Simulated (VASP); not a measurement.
# NaCl (Fm-3m) in VASP: settings compared, part 2 of 2

VASP 6.6.1.

## 3. Relaxation of cell and atoms, PBE

This run uses another cell than the first one, of 22.19 Å³/atom, 1.194 times its volume.

File INCAR:

```
  PREC = Accurate
  ENCUT = 600
  EDIFF = 1E-6
  ISMEAR = 0
  SIGMA = 0.03
  LREAL = F
  LASPH = T
  NELM = 80
  ALGO = Normal
  ISIF = 3
  LWAVE = F
  LCHARG = F
  GGA = PE
  IBRION = 2
  NSW = 90
  EDIFFG = -0.01
```

File KPOINTS:

```
Automatic mesh
0
Gamma
  8 8 8
```

File POSCAR:

```
NaCl
1.0
    0.0000000000      2.8100000000      2.8100000000
    2.8100000000      0.0000000000      2.8100000000
    2.8100000000      2.8100000000      0.0000000000
Na Cl
1 1
Direct
    0.0000000000      0.0000000000      0.0000000000
    0.5000000000      0.5000000000      0.5000000000
```

Potentials or basis: VASP PAW PBE potentials, release 64 (Na_pv, Cl).

Run with:

```sh
$ cat potpaw_PBE.64/Na_pv/POTCAR potpaw_PBE.64/Cl/POTCAR > POTCAR
$ mpirun -np 1 vasp_std > vasp.out
```

OUTCAR:

```text
PREC = Accurate
   ENCUT = 600
   EDIFF = 1E-6
   ISMEAR = 0
   LREAL = F
   LASPH = T
   NELM = 80
   ISIF = 3
   GGA = PE
   IBRION = 2
   NSW = 90
   EDIFFG = -0.01

 ion  position               nearest neighbor table
   1  0.000  0.000  0.000-
   2  0.500  0.500  0.500-

  LATTYP: Found a face centered cubic cell.
 ALAT       =     5.6200000000

  Lattice vectors:

 A1 = (   0.0000000000,   2.8100000000,   2.8100000000)
 A2 = (   2.8100000000,   0.0000000000,   2.8100000000)
 A3 = (   2.8100000000,   2.8100000000,   0.0000000000)

Analysis of symmetry for initial positions (statically):
=====================================================================
 Subroutine PRICEL returns:
 Original cell was already a primitive cell.
[... 263 lines left out ...]
  band No.  band energies     occupation
      1     -21.7892      2.00000
      2     -21.7892      2.00000
      3     -21.7892      2.00000
      4     -13.4987      2.00000
      5      -0.9088      2.00000
      6      -0.9088      2.00000
      7      -0.9088      2.00000
      8       4.0807      0.00000
      9      10.1778      0.00000
     10      10.1778      0.00000
     11      10.1778      0.00000
[... 309 lines left out ...]
 k-point    24 :      -0.3750    0.2500    0.1250
  band No.  band energies     occupation
      1     -21.8094      2.00000
      2     -21.7963      2.00000
      3     -21.7930      2.00000
      4     -13.1625      2.00000
      5      -2.4776      2.00000
      6      -1.6287      2.00000
      7      -1.2961      2.00000
      8       7.3404      0.00000
      9       8.4905      0.00000
     10       9.2305      0.00000
     11      10.7071      0.00000

 [... further k-points ...]

------------------------ aborting loop because EDIFF is reached ----------------------------------------

  FORCE on cell =-STRESS in cart. coord.  units (eV):
  Direction    XX          YY          ZZ          XY          YZ          ZX
  --------------------------------------------------------------------------------------
  -------------------------------------------------------------------------------------
  Total       -0.0006318     -0.0006318     -0.0006318      0.0000000     -0.0000000      0.0000000
  in kB       -0.0218741     -0.0218741     -0.0218741      0.0000000     -0.0000000      0.0000000
  external PRESSURE =      -0.0218741 kB  Pullay stress =       0.0000000 kB
[... 17 lines left out ...]
  FREE ENERGIE OF THE ION-ELECTRON SYSTEM (eV)
  ---------------------------------------------------
  free  energy   TOTEN  =        -6.7780375506 eV

  energy  without entropy=       -6.7780375506  energy(sigma->0) =       -6.77803755

 reached required accuracy - stopping structural energy minimisation
```

CONTCAR:

```text
NaCl
   1.00000000000000
     0.0000000000000000    2.8495555158752599    2.8495555158752599
     2.8495555158752599   -0.0000000000000000    2.8495555158752599
     2.8495555158752599    2.8495555158752599    0.0000000000000000
  Na              Cl
     1     1
Direct
     0.0000000000000000    0.0000000000000000    0.0000000000000000
     0.5000000000000000    0.5000000000000000    0.5000000000000000

  0.00000000E+00  0.00000000E+00  0.00000000E+00
  0.00000000E+00  0.00000000E+00  0.00000000E+00
```

Wall time 13 s (1 thread of Intel Xeon 6975P-C (Granite Rapids), shared host); peak memory 0.17 GiB.

Results:

| Property | Result |
| --- | --- |
| Free energy | -6.7780 eV |
| Relaxed volume | 23.14 Å³/atom |
| Relaxed cell | a = 4.030 Å, b = 4.030 Å, c = 4.030 Å, α = 60.00°, β = 60.00°, γ = 60.00° |
| Space group after relaxing (to 0.05 Å) | Fm-3m (No. 225) |
| Energy gained by relaxing | 2.9 meV/atom |
| Ionic steps | 3 |
| Pressure after relaxing | 0.0 GPa |
| Band gap on the k mesh | 4.99 eV, direct |

Step by step:
```tsv
step	energy change (eV)	largest force (eV/Å)	pressure (GPa)	volume (Å³)
1	0.0000	0.0000	1.05	44.38
2	-0.0045	0.0000	0.52	45.32
3	-0.0058	0.0000	0.00	46.28
```

Final structure:
```cif
data_structure
_symmetry_space_group_name_H-M 'P 1'
_symmetry_Int_Tables_number 1
_cell_length_a 4.0299
_cell_length_b 4.0299
_cell_length_c 4.0299
_cell_angle_alpha 60.000
_cell_angle_beta 60.000
_cell_angle_gamma 60.000
_cell_volume 46.28
loop_
_atom_site_label
_atom_site_type_symbol
_atom_site_fract_x
_atom_site_fract_y
_atom_site_fract_z
_atom_site_occupancy
Na1 Na 0.00000 0.00000 0.00000 1
Cl1 Cl 0.50000 0.50000 0.50000 1
```

Levels at points of the mesh, in eV from the valence-band top:
```
           k point  band 3  band 4  band 5  band 6  band 7  band 8  band 9  band 10  band 11
(0.00, 0.00, 0.00)  -20.88  -12.59    0.00    0.00    0.00    4.99   11.09    11.09    11.09
(0.50, 0.00, 0.00)  -20.88  -12.28   -1.83   -0.25   -0.25    7.22   10.37    10.89    10.89
(0.50, 0.50, 0.00)  -20.89  -12.24   -1.58   -0.57   -0.57    7.44    8.10    11.10    14.50
```

## 4. Relaxation of cell and atoms, PBE

This run uses another cell than the first one, of 23.14 Å³/atom, 1.246 times its volume.

INCAR, as its differences from that of step 3:

```diff
@@ -2,3 +2,3 @@
   ENCUT = 600
-  EDIFF = 1E-6
+  EDIFF = 1E-7
   ISMEAR = 0
@@ -15,2 +15,2 @@
   NSW = 90
-  EDIFFG = -0.01
+  EDIFFG = -0.005
```

KPOINTS is that of step 3.

File POSCAR:

```
NaCl                                    
1.0
    0.0000000000      2.8495555159      2.8495555159
    2.8495555159     -0.0000000000      2.8495555159
    2.8495555159      2.8495555159      0.0000000000
  Na              Cl            
     1     1
Direct
     0.0000000000000000    0.0000000000000000    0.0000000000000000
     0.5000000000000000    0.5000000000000000    0.5000000000000000
```

Run with:

```sh
$ cat potpaw_PBE.64/Na_pv/POTCAR potpaw_PBE.64/Cl/POTCAR > POTCAR
$ mpirun -np 1 vasp_std > vasp.out
```

It took 9.8 s on 1 thread of Intel Xeon 6975P-C (Granite Rapids), shared host; peak memory 0.17 GiB.

The run converged. Its results:

| Quantity | Value |
| --- | --- |
| Free energy | -6.7782 eV |
| Relaxed volume | 23.12 Å³/atom |
| Relaxed cell | a = 4.029 Å, b = 4.029 Å, c = 4.029 Å, α = 60.00°, β = 60.00°, γ = 60.00° |
| Space group after relaxing (to 0.05 Å) | Fm-3m (No. 225) |
| Energy gained by relaxing | 0.0 meV/atom |
| Ionic steps | 2 |
| Pressure after relaxing | 0.0 GPa |
| Band gap on the k mesh | 4.99 eV, direct |

Final structure:
```yaml
crystal:
  lattice:
    - [0.00000, 2.84885, 2.84885]
    - [2.84885, 0.00000, 2.84885]
    - [2.84885, 2.84885, 0.00000]
  atoms:
    - { symbol: Na, position: [0.00000, 0.00000, 0.00000] }
    - { symbol: Cl, position: [0.50000, 0.50000, 0.50000] }
```

Levels at points of the mesh, in eV from the valence-band top:
```
           k point  band 5  band 6  band 7  band 8  band 9  band 10
(0.00, 0.00, 0.00)    0.00    0.00    0.00    4.99   11.09    11.09
(0.50, 0.00, 0.00)   -1.83   -0.25   -0.25    7.22   10.38    10.90
(0.50, 0.50, 0.00)   -1.58   -0.57   -0.57    7.45    8.10    11.10
```

## 5. Relaxation of cell and atoms, PBE

This run uses another cell than the first one, of 22.19 Å³/atom, 1.194 times its volume.

File INCAR:

```
PREC     = Accurate       # precision mode
ENCUT    = 300            # plane-wave cutoff, eV
EDIFF    = 1E-6           # SCF threshold, eV
ISMEAR   = 0              # smearing method
SIGMA    = 0.03           # smearing width, eV
LREAL    = False          # projectors in reciprocal space
LASPH    = True           # aspherical terms in the spheres
NELM     = 80             # most SCF steps
ALGO     = Normal         # electronic algorithm
ISIF     = 3              # what is computed and relaxed
LWAVE    = False          # write WAVECAR
LCHARG   = False          # write CHGCAR
GGA      = PE             # functional
IBRION   = 2              # ionic algorithm
NSW      = 90             # ionic steps
EDIFFG   = -0.01          # ionic threshold
```

File KPOINTS:

```
Automatic mesh
0
Gamma
  4 4 4
```

File POSCAR:

```
NaCl
1.0
    0.0000000000      2.8100000000      2.8100000000
    2.8100000000      0.0000000000      2.8100000000
    2.8100000000      2.8100000000      0.0000000000
Na Cl
1 1
Direct
    0.0000000000      0.0000000000      0.0000000000
    0.5000000000      0.5000000000      0.5000000000
```

Potentials or basis: VASP PAW PBE potentials, release 64 (Na, Cl).

Run with:

```sh
$ cat potpaw_PBE.64/Na/POTCAR potpaw_PBE.64/Cl/POTCAR > POTCAR
$ mpirun -np 1 vasp_std > vasp.out
```

Wall time 7.5 s (1 thread of AMD EPYC 7R43 (Zen 3), shared host); peak memory 0.09 GiB.

The run converged. Its results:

- Free energy: -6.8117 eV
- Relaxed volume: 22.41 Å³/atom
- Relaxed cell: a = 3.987 Å, b = 3.987 Å, c = 3.987 Å, α = 60.00°, β = 60.00°, γ = 60.00°
- Space group after relaxing (to 0.05 Å): Fm-3m (No. 225)
- Energy gained by relaxing: 0.2 meV/atom
- Ionic steps: 3
- Pressure after relaxing: 0.0 GPa
- Band gap on the k mesh: 5.09 eV, direct

Step by step:
```csv
step,energy change (eV),largest force (eV/Å),pressure (GPa),volume (Å³)
1,0.0000,0.0000,0.26,44.38
2,-0.0003,0.0000,0.10,44.61
3,-0.0003,0.0000,-0.03,44.82
```

Final structure:
```
Na Cl
1.0
     0.00000    2.81937    2.81937
     2.81937    0.00000    2.81937
     2.81937    2.81937    0.00000
Na Cl
1 1
Direct
  0.00000 0.00000 0.00000
  0.50000 0.50000 0.50000
```

Levels at points of the mesh, in eV from the valence-band top:
```tsv
k point	band 2	band 3	band 4	band 5	band 6	band 7
(0.00, 0.00, 0.00)	0.00	0.00	0.00	5.09	11.13	11.13
(0.50, 0.00, 0.00)	-1.93	-0.26	-0.26	7.26	10.62	10.92
(0.50, 0.50, 0.00)	-1.68	-0.60	-0.60	7.52	8.08	11.28
```

Caveat: the k mesh is coarse (spacing up to 0.48 Å⁻¹), so the values aren't converged; the cutoff is under 1.25 times the usual one of these potentials, so pressure, stress and relaxed cells hold a basis-set (Pulay) error. Zero-point motion and thermal expansion aren't in these numbers.

## 6. Relaxation of cell and atoms, PBE

This run uses another cell than the first one, of 22.41 Å³/atom, 1.206 times its volume.

INCAR, as its differences from that of step 5:

```diff
@@ -2,3 +2,3 @@
 ENCUT    = 300            # plane-wave cutoff, eV
-EDIFF    = 1E-6           # SCF threshold, eV
+EDIFF    = 1E-7           # SCF threshold, eV
 ISMEAR   = 0              # smearing method
@@ -15,2 +15,2 @@
 NSW      = 90             # ionic steps
-EDIFFG   = -0.01          # ionic threshold
+EDIFFG   = -0.005         # ionic threshold
```

KPOINTS is that of step 5.

File POSCAR:

```
NaCl                                    
1.0
   -0.0000000000      2.8193657189      2.8193657189
    2.8193657189     -0.0000000000      2.8193657189
    2.8193657189      2.8193657189      0.0000000000
  Na              Cl            
     1     1
Direct
     0.0000000000000000    0.0000000000000000    0.0000000000000000
     0.5000000000000000    0.5000000000000000    0.5000000000000000
```

Potentials or basis: VASP PAW PBE potentials, release 64 (Na, Cl).

Run with:

```sh
$ cat potpaw_PBE.64/Na/POTCAR potpaw_PBE.64/Cl/POTCAR > POTCAR
$ mpirun -np 1 vasp_std > vasp.out
```

Run time: 4.5 s. Hardware: 1 thread of AMD EPYC 7R43 (Zen 3), shared host; peak memory 0.09 GiB.

Results (log left out):

```yaml
Free_energy: -6.8124 eV
Pressure_after_relaxing: 0.0 GPa
Band_gap_on_the_k_mesh: 5.09 eV, direct
```

Final structure:
```
Na Cl
1.0
     0.00000    2.81937    2.81937
     2.81937    0.00000    2.81937
     2.81937    2.81937    0.00000
Na Cl
1 1
Direct
  0.00000 0.00000 0.00000
  0.50000 0.50000 0.50000
```

Levels at points of the mesh, in eV from the valence-band top:
| k point | band 1 | band 2 | band 3 | band 4 | band 5 | band 6 | band 7 | band 8 |
| --- | --- | --- | --- | --- | --- | --- | --- | --- |
| (0.00, 0.00, 0.00) | -12.66 | 0.00 | 0.00 | 0.00 | 5.09 | 11.13 | 11.13 | 11.13 |
| (0.50, 0.00, 0.00) | -12.35 | -1.93 | -0.26 | -0.26 | 7.26 | 10.62 | 10.92 | 10.92 |
| (0.50, 0.50, 0.00) | -12.27 | -1.68 | -0.60 | -0.60 | 7.52 | 8.08 | 11.28 | 14.53 |

Caveat: the k mesh is coarse (spacing up to 0.48 Å⁻¹), so the values aren't converged; the cutoff is under 1.25 times the usual one of these potentials, so pressure, stress and relaxed cells hold a basis-set (Pulay) error; the relaxation stopped at its first step, so nothing moved.

## 7. Overview

| level | potentials or basis | cell | k mesh | cutoff (eV) | target pressure | mesh quality | gap on the mesh (eV) | pressure (GPa) |
| --- | --- | --- | --- | --- | --- | --- | --- | --- |
| r2SCAN | VASP PAW PBE potentials, release 64 (Na_pv, Cl) | relaxed to 6.66 GPa | 8 × 8 × 8 | 600 | 6.66 GPa | not flagged | 6.82 | 6.7 |
| PBE | VASP PAW PBE potentials, release 64 (Na_pv, Cl) | relaxed | 8 × 8 × 8 | 600 | - | not flagged | 4.99 | 0.0 |
| PBE | VASP PAW PBE potentials, release 64 (Na, Cl) | relaxed | 4 × 4 × 4 | 300 | - | coarse | 5.09 | 0.0 |

Alike in all rows: task relaxation of cell and atoms; no spin polarisation; smearing gaussian 0.03 eV.

Caveats: some runs use coarse meshes; the cell is relaxed towards a set pressure, so the enthalpy falls and the energy may rise (some runs); the PAW data sets were made with another functional, which shifts forces and pressure a little (some runs); the cutoff is under 1.25 times the usual one of these potentials, so pressure, stress and relaxed cells hold a basis-set (Pulay) error (some runs); the relaxation stopped at its first step, so nothing moved (some runs).

Absolute energies hang on the potentials; compare differences alone.
